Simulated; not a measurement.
# SCF questions for SiNi₂O₄

The cell (14 atoms) is SiNi₂O₄ as an experimental structure (space group Fd-3m). Source: COD entry 9000728; it may be a high-temperature, high-pressure or metastable form.

```xyz
14
Lattice="0.0000 4.0221 4.0221 4.0221 0.0000 4.0221 4.0221 4.0221 0.0000" Properties=species:S:1:pos:R:3 pbc="T T T"
Ni    1.0055    1.0055    1.0055
Ni    1.0055    3.0166    3.0166
Ni    3.0166    3.0166    1.0055
Ni    3.0166    1.0055    3.0166
Si    6.0332    6.0332    6.0332
Si    4.0221    4.0221    4.0221
O     6.9896    6.9896    6.9896
O     3.0656    4.9786    4.9786
O     5.0767    5.0767    6.9896
O     4.9786    3.0656    4.9786
O     6.9896    5.0767    5.0767
O     3.0656    3.0656    3.0656
O     5.0767    6.9896    5.0767
O     4.9786    4.9786    3.0656
```

Atoms are numbered from 1 in the order listed.

Level of theory: development build ahead of 0.2.0, DFT, PBE+U, PAW, plane waves, scalar-relativistic.

* Hubbard term (Dudarev form): U − J = 5.4 eV on Ni d, on Löwdin-orthonormalised all-electron atomic orbitals
* Plane-wave cutoff: 420 eV
* k-point mesh: 3×3×3 (Γ-centred)
* Occupations: Fermi–Dirac smearing, 0.02 eV
* Valence electrons: 128
* Spin: collinear, starting moments Ni1 2.00, Ni2 2.00, Ni3 2.00, Ni4 2.00 μB

The total moment includes the space between the atomic spheres.

The starting density is a sum of atomic densities. β is the mixing step of the charge; the magnetisation has a step of its own, which the program sets unless it is named.

A static U favours moments and orbital order; the result depends on U and need not be the measured state. Only one magnetic start was run, with no search, so the state need not be the lowest.

Default run: converged in 13 iterations, ferromagnetic, site moments Ni1 1.69, Ni2 1.69, Ni3 1.69, Ni4 1.69 μB, total 8.00 μB per cell, a gap of 3.18 eV on the k-mesh. The search for lower states is off, and runs that name a mixer don't switch to direct minimisation.

Q: What happens with misspelt key scf.mixing.betta?

A: Input refused. YAML parse error: error: line 34 column 13: unknown field `betta`, expected one of algorithm, preconditioner, beta, beta_mag, beta_mag_transverse, tau, ndim, q_tf, eps_inf, rho_ref, vacuum_switching, restart, globalisation, spin_hold, negative_modes [...]

Q: What happens with Broyden, β 0.4, magnetisation mixing 2.0 (limit 80 iterations)?

A: Converged in 19 iterations: the same free energy.

Q: Change to Fermi–Dirac width 0.003 eV, no switch to direct minimisation (limit 80 iterations). Does it converge, and to what?

A: Converged in 13 iterations: free energy unchanged, zero-width estimate unchanged.

Q: What happens with k-point mesh 2x2x2 (limit 80 iterations)?

A: Converged in 13 iterations: free energy shifted by +7.3 meV/atom, forces change by up to 0.020 eV/Å.

Q: Rank these settings by the iterations they needed, fewest first.
A. default SCF settings
B. Broyden, β 0.5, history 3, no preconditioner
C. Broyden, β 0.4, magnetisation mixing 0.4
D. Broyden, β 0.4, magnetisation mixing 2.0

A: A (13), C (14), D (19), B (20).

Timing: 6 of the runs behind this (inputs of 14 atoms) needed 4.2 to 9.5 s of wall time each (median 6.4 s), on 2 threads of Arm Neoverse V1. Launch command: `dft run input.yaml --threads 2 --pin off --max-ram 5120MiB --backend cpu --events-out ev --progress --plain --runs-dir out`. The hosts were shared with other jobs, which can slow a run.
